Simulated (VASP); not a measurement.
## MgSe in VASP: convergence with ENCUT

Input of the first run (ENCUT 200 eV); the others differ in this setting and in those tied to it:

File INCAR:

```
PREC     = Accurate       # precision mode
ENCUT    = 200            # plane-wave cutoff, eV
EDIFF    = 1E-6           # SCF threshold, eV
ISMEAR   = 0              # smearing method
SIGMA    = 0.02           # smearing width, eV
LREAL    = False          # projectors in reciprocal space
LASPH    = True           # aspherical terms in the spheres
NELM     = 100            # most SCF steps
ALGO     = Normal         # electronic algorithm
ISIF     = 2              # what is computed and relaxed
LWAVE    = False          # write WAVECAR
LCHARG   = False          # write CHGCAR
GGA      = CA             # functional
```

KPOINTS

```
regular mesh
0
Gamma
  6 6 6
```

The input POSCAR:

```
MgSe
1.0
    0.0000000000      2.9689276942      2.9689276942
    2.9689276942      0.0000000000      2.9689276942
    2.9689276942      2.9689276942      0.0000000000
Se Mg
1 1
Direct
    0.7532220000      0.7513690000      0.7451480000
    0.0012940000     -0.0010060000      0.0003560000
```

Potentials or basis: VASP PAW LDA potentials, release 64 (Se, Mg).

Command:

```bash
$ cat potpaw_LDA.64/Se/POTCAR potpaw_LDA.64/Mg/POTCAR > POTCAR
$ mpirun -np 1 vasp_std > vasp.out
```

The cell isn't the ideal one: atoms moved at random, drawn with an rms of 0.02 Å.

The cell comes from a database or a generator and needn't be the stable form of this composition.

Hardware: 1 thread of Intel(R) Xeon(R) 6975P-C (Granite Rapids), with other jobs on the host.

**Question.** The values tried are 200 eV, 250 eV, 300 eV, 350 eV, 400 eV, 450 eV, 500 eV, 600 eV, 800 eV, loosest first. From which on does the energy stay within 1 meV/atom of the tightest run that finished?

**Answer.** From 300 eV on.

```tsv
ENCUT	energy less the tightest run, at zero smearing (meV/atom)	pressure (GPa)	gap on the mesh (eV)	SCF cycles	CPU time (s)	peak memory (GiB)
200 eV	7.22	-	2.394	12	4.3	0.12
250 eV	1.15	-1.83	2.400	11	4.6	0.13
300 eV	0.47	-1.76	2.401	11	4.8	0.13
350 eV	0.30	-1.77	2.401	11	9.5	0.15
400 eV	0.23	-1.77	2.401	11	9.7	0.16
450 eV	0.16	-1.76	2.401	11	13	0.17
500 eV	0.11	-1.75	2.401	11	11	0.19
600 eV	0.05	-1.75	2.401	11	17	0.23
800 eV	0.00	-1.75	2.401	11	33	0.28
```

Against the tightest run, the pressure stays within 0.1 GPa from 250 eV on; the gap on the mesh stays within 0.01 eV from 200 eV on. The tightest run that finished is the yardstick and may itself not be fully converged.
